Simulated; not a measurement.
# Relaxing MnI2

The calculation used DFT r2SCAN, scalar-relativistic, plane waves, PAW. (500 eV cutoff, 6×6×4 k-mesh, Gaussian smearing of 0.02 eV, collinear spin)

What was changed: equal strain along all axes, cell held, atoms relaxed: +1.0 %.

With moments and this functional the run may sit in a state above the lowest one. Spin-orbit coupling is left out, which matters for the bands and energies of heavy elements.

Command:

```bash
dft run input.yaml --threads 1 --pin off --max-ram 2560MiB --backend cpu --events-out ev --progress --plain --runs-dir out
```

Input:

```yaml
crystal:
  lattice:
    - [4.2001567977, 0.0, 0.0]
    - [-2.1000783989, 3.6374424867, 0.0]
    - [0.0, 0.0, 7.1997815666]
  atoms:
    - { symbol: Mn, position: [0.0, 0.0, 0.0], spin: 5.03 }
    - { symbol: I, position: [0.3333333333, 0.6666666667, 0.2322828242] }
    - { symbol: I, position: [0.6666666667, 0.3333333333, 0.7677171758] }
basis:
  ecutwfc: 500
kpoints:
  mp_grid: { grid: [6, 6, 4] }
hamiltonian:
  xc: r2scan
scf:
  occupations: { method: gaussian, width: 0.02 }
output:
  forces: true
  stress: true
  eigenvalues: true
  populations: true
magnetization:
  spin_polarized: true
relax:
  adjacent_minimum: "off"
  f_tol: 0.008
  max_steps: 40
```

F is the free energy.

Steps:

```json
{"step": "1", "F − F(1) (eV)": "0.0000", "largest force component (eV/Å)": "0.157"}
{"step": "2", "F − F(1) (eV)": "-0.0016", "largest force component (eV/Å)": "0.131"}
{"step": "3", "F − F(1) (eV)": "-0.0047", "largest force component (eV/Å)": "0.005"}
{"step": "4", "F − F(1) (eV)": "-0.0047", "largest force component (eV/Å)": "0.005"}
```

Relaxed structure:

```
CELL_PARAMETERS angstrom
4.20016 0.00000 0.00000
-2.10008 3.63744 0.00000
0.00000 0.00000 7.19978
ATOMIC_POSITIONS crystal
Mn 0.00000 0.00000 0.00000
I 0.33333 0.66667 0.22827
I 0.66667 0.33333 0.77173
```

It takes space group P-3m1 (No. 164, trigonal). Conventional cell: a = 4.200 Å, b = 4.200 Å, c = 7.200 Å, α = 90.00°, β = 90.00°, γ = 120.00°. Mn (site symmetry -3m) has 6 I at 2.93 Å as nearest neighbours. I (site symmetry 3m) is surrounded by 3 Mn at 2.93 Å.

The run converged. It took 100 s on 1 thread of Arm Neoverse V2, on a shared host, peak memory 0.79 GiB.